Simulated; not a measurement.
Band structure of TiSb

```xyz
4
Lattice="4.1033 0.0000 0.0000 -2.0516 3.5536 0.0000 0.0000 0.0000 6.2836" Properties=species:S:1:pos:R:3 pbc="T T T"
Ti    0.0000    0.0000    0.0000
Ti    0.0000    0.0000    3.1418
Sb    0.0000    2.3690    1.5709
Sb    2.0516    1.1845    4.7127
```

Atom numbers follow the list: Ti1, Ti2, Sb3, Sb4.

The conventional cell has a = 4.103 Å, b = 4.103 Å, c = 6.284 Å, α = 90.00°, β = 90.00°, γ = 120.00°. Around Ti (atom 1) lie 6 Sb at 2.84 Å and 2 Ti at 3.14 Å. Around Sb (atom 3) lie 6 Ti at 2.84 Å.

The geometry is COD entry 1531830, unchecked; take it as a test cell.

Spin–orbit coupling is left out, though it moves levels of the heavy atoms by tenths of an eV or more.

Method: DFT, PBE, all-electron LAPW, scalar-relativistic.

Settings: a Γ-centred 12×12×7 k mesh, Fermi–Dirac smearing of 0.03 eV, basis error target 1 meV/atom, no spin polarisation.

Points in fractions of the reciprocal vectors of this cell: Γ (0, 0, 0), M (0.5, 0, 0), K (0.333, 0.333, 0), A (0, 0, 0.5), L (0.5, 0, 0.5), H (0.333, 0.333, 0.5). The path joins them by straight lines in the order Γ–M–K–Γ–A–L–H–A–L; legs that retrace an earlier one aren't tabulated. Energies are in eV from the Fermi level.

(1) Metal or insulator at this level of theory?

(2) Tabulate bands 31 to 38, counted from the lowest band of the run, along the path.

## Answers

(1) No gap opens: metallic or semimetallic.

(2) 
```tsv
k (1/Å)	point	band 31	band 32	band 33	band 34	band 35	band 36	band 37	band 38
0.00	Γ	-2.51	-1.07	-0.27	-0.27	-0.04	-0.04	0.89	0.89
0.22		-2.47	-1.35	-0.74	-0.65	-0.56	0.06	0.74	1.06
0.44		-2.48	-2.38	-1.36	-1.19	-0.97	0.31	0.71	0.92
0.66		-2.97	-2.34	-2.05	-1.47	-1.15	0.58	0.68	0.75
0.88	M	-2.79	-2.70	-2.35	-1.53	-1.26	0.58	0.65	0.70
1.01		-2.75	-2.70	-2.26	-2.17	-0.76	0.57	0.66	0.73
1.14		-2.92	-2.68	-2.65	-2.10	-0.37	0.55	0.66	0.78
1.27		-3.48	-2.65	-2.56	-1.98	-0.16	0.54	0.61	0.86
1.39	K	-3.64	-2.57	-2.57	-1.95	-0.08	0.55	0.55	0.95
1.65		-3.21	-3.10	-2.22	-1.96	-0.34	0.61	0.74	0.85
1.90		-3.02	-2.57	-1.66	-1.58	-0.68	0.43	0.71	0.91
2.16		-2.47	-1.48	-0.89	-0.70	-0.68	0.09	0.73	1.04
2.42	Γ	-2.51	-1.07	-0.27	-0.27	-0.04	-0.04	0.89	0.89
2.54		-2.46	-1.08	-0.31	-0.31	-0.23	-0.23	0.84	0.84
2.67		-2.31	-1.24	-0.80	-0.80	-0.13	-0.13	0.69	0.69
2.79		-2.05	-1.76	-1.29	-1.29	0.04	0.04	0.47	0.47
2.92	A	-1.71	-1.71	-1.71	-1.71	0.25	0.25	0.25	0.25
3.14		-1.76	-1.76	-1.74	-1.74	0.13	0.13	0.26	0.26
3.36		-1.83	-1.83	-1.78	-1.78	-0.11	-0.11	0.36	0.36
3.58		-1.94	-1.94	-1.86	-1.86	-0.18	-0.18	0.59	0.59
3.80	L	-1.99	-1.99	-1.93	-1.93	-0.11	-0.11	0.74	0.74
3.93		-2.26	-2.26	-1.86	-1.86	-0.05	-0.05	0.76	0.76
4.05		-2.76	-2.76	-1.86	-1.86	0.07	0.07	0.76	0.76
4.18		-3.28	-3.28	-1.87	-1.87	0.18	0.18	0.61	0.61
4.31	H	-3.57	-3.57	-1.88	-1.88	0.25	0.25	0.52	0.52
4.56		-2.90	-2.90	-1.84	-1.84	0.07	0.07	0.77	0.77
4.82		-2.13	-2.13	-1.75	-1.75	0.00	0.00	0.33	0.33
5.08		-1.79	-1.79	-1.74	-1.74	0.12	0.12	0.24	0.24
5.33	A	-1.71	-1.71	-1.71	-1.71	0.25	0.25	0.25	0.25
```

The run behind this (4 atoms in its input) needed 1.8 min of wall time on one thread (processor not recorded). The program was a development build.
